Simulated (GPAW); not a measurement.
# InPt3 (Yixunite) (Pm-3m) in GPAW: a series of runs

Runs on InPt3 (Yixunite). Level: PBEsol. Tasks: band structure.

All numbers are computed with GPAW 26.7.0; they aren't measurements. Logs are shortened: lines on timing, memory, paths and dates and some standing lists are left out, and cuts for length are marked. The log counts tension as positive stress, the text compression.

## (1) The structure

Symmetry: Pm-3m, No. 221, cubic system. Conventional cell: a = 3.988 Å, b = 3.988 Å, c = 3.988 Å, α = 90.00°, β = 90.00°, γ = 90.00°. Around Pt (site symmetry 4/mmm) lie 8 Pt at 2.82 Å and 4 In at 2.82 Å. Around In (site symmetry m-3m) lie 12 Pt at 2.82 Å.

## (2) Band structure, PBEsol

The input, run.py:

```python
from ase import Atoms
from ase.dft.bandgap import bandgap
from ase.io import write
from ase.units import GPa
from gpaw import GPAW, PW, setup_paths

setup_paths.insert(0, '.')

atoms = Atoms(['Pt', 'Pt', 'Pt', 'In'],
              cell=[[3.988, 0.0, 0.0],
                    [0.0, 3.988, 0.0],
                    [0.0, 0.0, 3.988]],
              scaled_positions=[[0.5, 0.0, 0.5],
                                [0.0, 0.5, 0.5],
                                [0.5, 0.5, 0.0],
                                [0.0, 0.0, 0.0]],
              pbc=True)

calc = GPAW(mode=PW(600),
            xc='PBEsol',
            kpts={'size': (7, 7, 7), 'gamma': True},
            occupations={'name': 'fermi-dirac', 'width': 0.05},
            nbands=51,
            convergence={'density': 1e-05, 'energy': 1e-05},
            maxiter=150,
            txt='gpaw.txt')
atoms.calc = calc
energy = atoms.get_potential_energy()
forces = atoms.get_forces()
stress = atoms.get_stress()
calc.write('gs.gpw')
write('result.traj', atoms)
print(f'Energy: {energy:.6f} eV')
print('Forces (eV/A):')
print(forces.round(4))
print('Stress (GPa):', (stress / GPa).round(3))
print('Fermi level:', round(calc.get_fermi_level(), 4), 'eV')
print(f'Gap: {bandgap(calc)[0]:.4f} eV, direct: {bandgap(calc, direct=True)[0]:.4f} eV')

path = atoms.cell.bandpath('GXMGRX,MR', npoints=100, eps=1e-4)
bs_calc = calc.fixed_density(kpts=path, symmetry='off', nbands=71,
                             convergence={'bands': 'CBM+6.0', 'eigenstates': 1e-6}, txt='bands.txt')
bs = bs_calc.band_structure()
bs.write('bs.json')
print(f'Gap on the path: {bandgap(bs_calc)[0]:.4f} eV')
```

Potentials or basis: PAW data sets generated in the run's folder for this functional, pw.

On the command line:

```bash
$ gpaw-setup -f PBEsol In Pt
$ OMP_NUM_THREADS=1 python run.py
```

gpaw.txt:

```text
__  _  _
 | _ |_)|_||  |
 |__||  | ||/\| - 26.7.0

Input parameters:
  mode=PW(ecut=600.0),
  convergence={'density': 1e-05, 'energy': 1e-05},
  kpts=MonkhorstPack(size=(7, 7, 7), gamma=True),
  maxiter=150,
  nbands=51,
  occupations=Occupations(name='fermi-dirac', width=0.05),
  xc=XC(name='PBEsol')

Diagonalizing LCAO Hamiltonian
Converting LCAO to pw mode
   .---------.
  /|         |
 * |         |
 | |         |
 |Pt         |
 | .--Pt-----.
 |/    Pt   /
 In--------*

Atoms  # Å, Bohr magnetons
|   | symbol |        x |        y |        z |    initial magnetic moments |
|---|--------|----------|----------|----------|-----------------------------|
| 0 |     Pt | 1.994000 | 0.000000 | 1.994000 | ( 0.0000,  0.0000,  0.0000) |
| 1 |     Pt | 0.000000 | 1.994000 | 1.994000 | ( 0.0000,  0.0000,  0.0000) |
| 2 |     Pt | 1.994000 | 1.994000 | 0.000000 | ( 0.0000,  0.0000,  0.0000) |
| 3 |     In | 0.000000 | 0.000000 | 0.000000 | ( 0.0000,  0.0000,  0.0000) |

Unit cell  # Å
| periodic |        x |        y |        z |  lengths |    angles |
|----------|----------|----------|----------|----------|-----------|
|      yes | 3.988000 | 0.000000 | 0.000000 | 3.988000 | 90.000000 |
|      yes | 0.000000 | 3.988000 | 0.000000 | 3.988000 | 90.000000 |
|      yes | 0.000000 | 0.000000 | 3.988000 | 3.988000 | 90.000000 |

Number of symmetries: 48
Symmetry operations  # r_c * U_cc + t_c -> r_c
|    | kind |            matrix            |
|----|------|------------------------------|
|  0 |  E   |  1, 0, 0,  0, 1, 0,  0, 0, 1 |
|  1 |  σ   |  1, 0, 0,  0, 1, 0,  0, 0,-1 |
|  2 |  σ   |  1, 0, 0,  0, 0, 1,  0, 1, 0 |
|  3 |  C4  |  1, 0, 0,  0, 0, 1,  0,-1, 0 |
|  4 |  C4  |  1, 0, 0,  0, 0,-1,  0, 1, 0 |
|  5 |  σ   |  1, 0, 0,  0, 0,-1,  0,-1, 0 |
|  6 |  σ   |  1, 0, 0,  0,-1, 0,  0, 0, 1 |
|  7 |  C2  |  1, 0, 0,  0,-1, 0,  0, 0,-1 |
|  8 |  σ   |  0, 1, 0,  1, 0, 0,  0, 0, 1 |
|  9 |  C2  |  0, 1, 0,  1, 0, 0,  0, 0,-1 |
| 10 |  C3  |  0, 1, 0,  0, 0, 1,  1, 0, 0 |
| 11 |  S6  |  0, 1, 0,  0, 0, 1, -1, 0, 0 |
| 12 |  S6  |  0, 1, 0,  0, 0,-1,  1, 0, 0 |
| 13 |  C3  |  0, 1, 0,  0, 0,-1, -1, 0, 0 |
| 14 |  C4  |  0, 1, 0, -1, 0, 0,  0, 0, 1 |
| 15 |  S4  |  0, 1, 0, -1, 0, 0,  0, 0,-1 |
| 16 |  C3  |  0, 0, 1,  1, 0, 0,  0, 1, 0 |
| 17 |  S6  |  0, 0, 1,  1, 0, 0,  0,-1, 0 |
| 18 |  σ   |  0, 0, 1,  0, 1, 0,  1, 0, 0 |
| 19 |  C4  |  0, 0, 1,  0, 1, 0, -1, 0, 0 |
| 20 |  C2  |  0, 0, 1,  0,-1, 0,  1, 0, 0 |
| 21 |  S4  |  0, 0, 1,  0,-1, 0, -1, 0, 0 |
| 22 |  S6  |  0, 0, 1, -1, 0, 0,  0, 1, 0 |
| 23 |  C3  |  0, 0, 1, -1, 0, 0,  0,-1, 0 |
| 24 |  S6  |  0, 0,-1,  1, 0, 0,  0, 1, 0 |
| 25 |  C3  |  0, 0,-1,  1, 0, 0,  0,-1, 0 |
| 26 |  C4  |  0, 0,-1,  0, 1, 0,  1, 0, 0 |
| 27 |  σ   |  0, 0,-1,  0, 1, 0, -1, 0, 0 |
| 28 |  S4  |  0, 0,-1,  0,-1, 0,  1, 0, 0 |
| 29 |  C2  |  0, 0,-1,  0,-1, 0, -1, 0, 0 |
| 30 |  C3  |  0, 0,-1, -1, 0, 0,  0, 1, 0 |
| 31 |  S6  |  0, 0,-1, -1, 0, 0,  0,-1, 0 |
| 32 |  C4  |  0,-1, 0,  1, 0, 0,  0, 0, 1 |
| 33 |  S4  |  0,-1, 0,  1, 0, 0,  0, 0,-1 |
| 34 |  S6  |  0,-1, 0,  0, 0, 1,  1, 0, 0 |
| 35 |  C3  |  0,-1, 0,  0, 0, 1, -1, 0, 0 |
| 36 |  C3  |  0,-1, 0,  0, 0,-1,  1, 0, 0 |
| 37 |  S6  |  0,-1, 0,  0, 0,-1, -1, 0, 0 |
| 38 |  σ   |  0,-1, 0, -1, 0, 0,  0, 0, 1 |
| 39 |  C2  |  0,-1, 0, -1, 0, 0,  0, 0,-1 |
| 40 |  σ   | -1, 0, 0,  0, 1, 0,  0, 0, 1 |
| 41 |  C2  | -1, 0, 0,  0, 1, 0,  0, 0,-1 |
| 42 |  C2  | -1, 0, 0,  0, 0, 1,  0, 1, 0 |
| 43 |  S4  | -1, 0, 0,  0, 0, 1,  0,-1, 0 |
| 44 |  S4  | -1, 0, 0,  0, 0,-1,  0, 1, 0 |
| 45 |  C2  | -1, 0, 0,  0, 0,-1,  0,-1, 0 |
| 46 |  C2  | -1, 0, 0,  0,-1, 0,  0, 0, 1 |
| 47 |  i   | -1, 0, 0,  0,-1, 0,  0, 0,-1 |

BZ-sampling:
  Number of BZ points: 343
  Number of IBZ points: 20

  Monkhorst-Pack size: [7, 7, 7]
  Monkhorst-Pack shift: [0, 0, 0]

K-points  # in reciprocal-cell coordinates
|     |                                coordinates |     weight |
|-----|--------------------------------------------|------------|
|   0 | (  0.00000000,   0.00000000,   0.00000000) | 0.00291545 |
|   1 | (  0.14285714,   0.00000000,   0.00000000) | 0.01749271 |
|   2 | (  0.14285714,   0.14285714,   0.00000000) | 0.03498542 |
|   3 | (  0.14285714,   0.14285714,   0.14285714) | 0.02332362 |
|   4 | (  0.28571429,   0.00000000,   0.00000000) | 0.01749271 |
|   5 | (  0.28571429,   0.14285714,   0.00000000) | 0.06997085 |
|   6 | (  0.28571429,   0.14285714,   0.14285714) | 0.06997085 |
|   7 | (  0.28571429,   0.28571429,   0.00000000) | 0.03498542 |
|   8 | (  0.28571429,   0.28571429,   0.14285714) | 0.06997085 |
|   9 | (  0.28571429,   0.28571429,   0.28571429) | 0.02332362 |
| ... |                                            |            |
|  19 | (  0.42857143,   0.42857143,   0.42857143) | 0.02332362 |

Plane wave coefficients: 2146
Cutoff: 600.0 eV

Spin-components: 1 (collinear spins)
Bands:           51
Projectors:      24
Spin-degeneracy: 2
Datatype:        complex128

Parallelization:
  kpt:    1
  domain: 1
  band:   1

Density:
  Valence electrons: 61.0
  Components: 1
  Grid points: [24 24 24]
  Charge: 0.0  # |e|

Potential:
  Grid points: [24 24 24]

species:
  Pt:
    name:    Platinum
    Z:       78.0
    valence: 16
    core:    62
    charge:  0.0  # [|e|]
    compensation charges:
      type: gauss
      rc: 0.41  # [Å]
      lmax: 2
    cutoffs:
      filter: 2.26  # [Å]
      core: 2.26  # [Å]
    projectors
    | kind |    occ | energy [eV] | rcut [Å] |
    |------|--------|-------------|----------|
    |   6s |  1.000 |      -5.666 |    1.307 |
    |   5p |  6.000 |     -56.073 |    1.371 |
    |   6p |  0.000 |      -0.783 |    1.371 |
    |   5d |  9.000 |      -6.179 |    1.307 |
    |    s |        |      21.545 |    1.307 |
    |    d |        |      21.032 |    1.307 |

    Using partial waves for Pt as LCAO basis

  In:
    name:    Indium
    Z:       49.0
    valence: 13
    core:    36
    charge:  0.0  # [|e|]
    compensation charges:
      type: gauss
      rc: 0.36  # [Å]
      lmax: 2
    cutoffs:
      filter: 2.09  # [Å]
      core: 2.48  # [Å]
    projectors
    | kind |    occ | energy [eV] | rcut [Å] |
    |------|--------|-------------|----------|
    |   5s |  2.000 |      -8.248 |    1.185 |
    |   5p |  1.000 |      -2.521 |    1.244 |
    |   4d | 10.000 |     -18.596 |    1.148 |
    |    s |        |      18.964 |    1.185 |
    |    p |        |      24.691 |    1.244 |
    |    d |        |       8.615 |    1.148 |

    Using partial waves for In as LCAO basis

Reference energy: -1660609.382226  # eV

eigensolver:
  PPCG
  Converge bands: occupied
  niter=2

density mixing:
  MSR1-Mixer
  Pratt-step length: 0.05
  Maximum mixing coefficient: 0.75
  Old densities: 10
  SVD Regularization: 0.005
  Good broyden scale: 1.0
  Trust region scale: 1.0
  Backstep threshold: 4.0
  History deletion threshold: 6.0
  Fourier metric: weight=20.0, sigma=0.015

occupation numbers:
  Fermi-Dirac:
    width: 0.0500  # eV

poisson solver:
  ecut: 4800.0  # eV

xc functional:
  name: PBEsol with 2 nearest neighbor stencil

convergence criteria:
- Maximum integral of absolute [dens]ity change: 1e-05 electrons / valence electron
- Maximum [total energy] change in last 3 cyles: 1e-05 eV / valence electron
- Maximum integral of absolute [eigenst]ate change: 4e-08 eV^2 / valence electron
maximum number of iterations: 150

SCF iterations
|iter     | |      energy | eigst |  dens |
|---------|-|-------------|-------|-------|
|iter:   1| |  -27.951183 | +0.47 |       |
|iter:   2| |  -27.812611 | -1.73 | -1.23 |
|iter:   3| |  -30.728593 | -0.97 | -1.24 |
|iter:   4| |  -26.737743 | -1.61 | -1.03 |
|iter:   5| |  -26.610161 | -2.74 | -1.76 |
|iter:   6| |  -26.609128 | -3.76 | -2.59 |
|iter:   7| |  -26.609421 | -4.70 | -3.22 |
|iter:   8| |  -26.609467c| -5.72 | -3.92 |
|iter:   9| |  -26.609467c| -6.78 | -4.31 |
|iter:  10| |  -26.609466c| -7.64c| -4.93 |
|iter:  11| |  -26.609466c| -8.36c| -6.02c|

Converged in 11 steps
Energy contributions relative to reference atoms: (reference = -1660609.382226)

Energy contributions:
  Kinetic:          -5.352740
  Coulomb:           3.038213
  Zero:             -1.625178
  External:          0.000000
  Xc:              -22.656274
  Entropy:          -0.026974
  Spinorbit:         0.000000
  ----------------------------
  Free energy:     -26.622953
  Extrapolated:    -26.609466

dipole moment: (-26.983260, -26.983260, -26.983260)  # |e|*Ang

Fermi level: 11.400
Eigenvalues  # (at kpt = [0.000, 0.000, 0.000])
| band index |      eig [eV] | occ [0-2] |
|------------|---------------|-----------|
|          0 |       -41.206 |     2.000 |
|        ... |               |           |
|         18 |         6.234 |     2.000 |
|         19 |         6.433 |     2.000 |
|         20 |         6.433 |     2.000 |
|         21 |         9.379 |     2.000 |
|         22 |         9.379 |     2.000 |
|         23 |         9.379 |     2.000 |
[... 8 lines left out ...]
|         32 |        11.886 |     0.000 |
|         33 |        17.155 |     0.000 |
|        ... |               |           |
|         50 |        30.573 |     0.000 |

No gap
No difference between direct/indirect transitions

Forces  # eV/Ang
|        x |        y |        z |
|----------|----------|----------|
| -0.00000 |  0.00000 |  0.00000 |  # Pt   0
|  0.00000 | -0.00000 | -0.00000 |  # Pt   1
| -0.00000 |  0.00000 |  0.00000 |  # Pt   2
| -0.00000 | -0.00000 | -0.00000 |  # In   3

Stress tensor  # eV/Ang^3
|         x |         y |         z |
|-----------|-----------|-----------|
| -0.003579 |  0.000000 |  0.000000 |
|  0.000000 | -0.003579 |  0.000000 |
|  0.000000 |  0.000000 | -0.003579 |

# Writing to gs.gpw (mode='')
```

It took 3.5 min on 1 thread of Arm Neoverse V1, shared host; peak memory 0.53 GiB.

What came out:

| Quantity | Value |
| --- | --- |
| Free energy | -26.6230 eV |
| Pressure | 0.6 GPa |
| Band gap along the path | none (metal or under the smearing width) |

Levels at the corners of the path, in eV from the Fermi level:
| point | band 28 | band 29 | band 30 | band 31 | band 32 | band 33 |
| --- | --- | --- | --- | --- | --- | --- |
| Γ | 0.29 | 0.29 | 0.29 | 0.49 | 0.49 | 0.49 |
| X | -2.04 | -1.90 | -0.74 | 0.49 | 4.15 | 5.78 |
| M | -1.73 | -1.60 | -1.57 | -0.52 | 1.50 | 1.50 |
| Γ | 0.29 | 0.29 | 0.29 | 0.49 | 0.49 | 0.49 |
| R | -1.52 | -1.52 | -0.32 | 0.05 | 0.05 | 0.05 |
| X | -2.04 | -1.90 | -0.74 | 0.49 | 4.15 | 5.78 |
| M | -1.73 | -1.60 | -1.57 | -0.52 | 1.50 | 1.50 |
| R | -1.52 | -1.52 | -0.32 | 0.05 | 0.05 | 0.05 |

Caveat: spin-orbit coupling is left out, which moves the levels of the heavy elements.

## (3) Band structure, PBEsol, spin-orbit coupling, no magnetisation

run.py, as its differences from that of step 2:

```diff
@@ -1 +1,2 @@
+import numpy as np
 from ase import Atoms
@@ -5,2 +6,3 @@
 from gpaw import GPAW, PW, setup_paths
+from gpaw.spinorbit import soc_eigenstates
 
@@ -45 +47,7 @@
 print(f'Gap on the path: {bandgap(bs_calc)[0]:.4f} eV')
+
+soc = soc_eigenstates(bs_calc, theta=54.7, phi=45)
+np.savetxt('soc_bands.dat', soc.eigenvalues(), fmt='%.4f')
+mesh = soc_eigenstates('gs.gpw', theta=54.7, phi=45)
+np.savetxt('soc_mesh.dat', mesh.eigenvalues(), fmt='%.4f')
+print('Fermi level with spin-orbit coupling:', round(mesh.fermi_level, 4), 'eV')
```

Potentials or basis: PAW data sets generated in the run's folder for this functional, pw.

On the command line:

```bash
$ gpaw-setup -f PBEsol In Pt
$ OMP_NUM_THREADS=1 python run.py
```

Run time: 3.6 min. Hardware: 1 thread of Arm Neoverse V1, shared host; peak memory 0.72 GiB.

It converged, with:

```yaml
Free_energy: -26.6230 eV
Pressure: 0.6 GPa
Band_gap_along_the_path: none (metal or under the smearing width)
```

Levels at the corners of the path, in eV from the Fermi level:
```tsv
point	band 57	band 58	band 59	band 60	band 61	band 62	band 63	band 64	band 65	band 66
Γ	0.19	0.19	0.19	0.19	0.34	0.34	0.71	0.71	0.71	0.71
X	-1.84	-1.84	-0.62	-0.62	0.44	0.44	4.07	4.07	5.50	5.50
M	-1.49	-1.49	-1.49	-1.49	-0.38	-0.38	1.47	1.47	1.58	1.58
Γ	0.19	0.19	0.19	0.19	0.34	0.34	0.71	0.71	0.71	0.71
R	-1.48	-1.48	-0.40	-0.40	-0.29	-0.28	0.26	0.26	0.26	0.26
X	-1.84	-1.84	-0.62	-0.62	0.44	0.44	4.07	4.07	5.50	5.50
M	-1.49	-1.49	-1.49	-1.49	-0.38	-0.38	1.47	1.47	1.58	1.58
R	-1.48	-1.48	-0.40	-0.40	-0.29	-0.28	0.26	0.26	0.26	0.26
```

Caveat: spin-orbit coupling was added after a scalar SCF, so levels and gaps hold it while energy, forces, pressure and moments don't; this program's spin-orbit splittings come out too wide for heavy elements.
